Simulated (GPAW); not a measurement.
A run of GPAW 26.7.0 is set up as follows.

File run.py:

```python
from ase.calculators.mixing import SumCalculator
from ase.filters import FrechetCellFilter
from ase.io import read, write
from ase.optimize import LBFGS
from dftd4.ase import DFTD4
from gpaw import GPAW, PW, setup_paths

setup_paths.insert(0, '.')

atoms = read('POSCAR')

calc = GPAW(mode=PW(800),
            xc='PBEsol',
            kpts={'size': (10, 10, 9), 'gamma': True},
            occupations={'name': 'fermi-dirac', 'width': 0.05},
            nbands=19,
            convergence={'density': 1e-05, 'forces': 0.0001},
            maxiter=150,
            txt='gpaw.txt')
atoms.calc = SumCalculator([calc, DFTD4(method='pbesol')])
opt = LBFGS(FrechetCellFilter(atoms), trajectory='relax.traj', logfile='-')
done = opt.run(fmax=0.02, steps=60)
calc.write('gs.gpw')
write('result.traj', atoms)
print('Converged:', done)
print('Cell:', atoms.cell.cellpar().round(4))
print('Volume:', round(atoms.get_volume(), 4))
print(atoms.get_scaled_positions().round(5))
```

Contents of POSCAR:

```
WC
1.0
    2.9065000000      0.0000000000      0.0000000000
   -1.4532500000      2.5171028361      0.0000000000
    0.0000000000      0.0000000000      2.8366000000
W C
1 1
Direct
    0.0000000000      0.0000000000      0.0000000000
    0.6666666667      0.3333333333      0.5000000000
```

Potentials or basis: PAW data sets generated in the run's folder for this functional, pw.

The run is started by

```sh
$ gpaw-setup -f PBEsol C W
$ OMP_NUM_THREADS=1 python run.py
```

Q: Predict the dispersion energy per atom.

A: -0.288 eV.

Q: Predict the relaxed volume.

A: 10.18 Å³/atom.

Q: What does it give for the space group after relaxing (to 0.05 Å)?

A: P-6m2 (No. 187).

Stress tensor (GPa, compression positive):
```
-0.11  0.00  0.00
 0.00 -0.11  0.00
 0.00  0.00  0.20
```

Caveat: the real-space grid changes only in steps as the cell moves; pairwise dispersion overbinds metals, which lowers pressure and volume. Spin-orbit coupling is left out, which matters for the levels of W.

Cost: the PBEsol+D4 cell relaxation behind this (2 atoms in its input) took 1.9 min of wall time on one thread of Arm Neoverse V2. The host was shared with other jobs, which can slow a run.
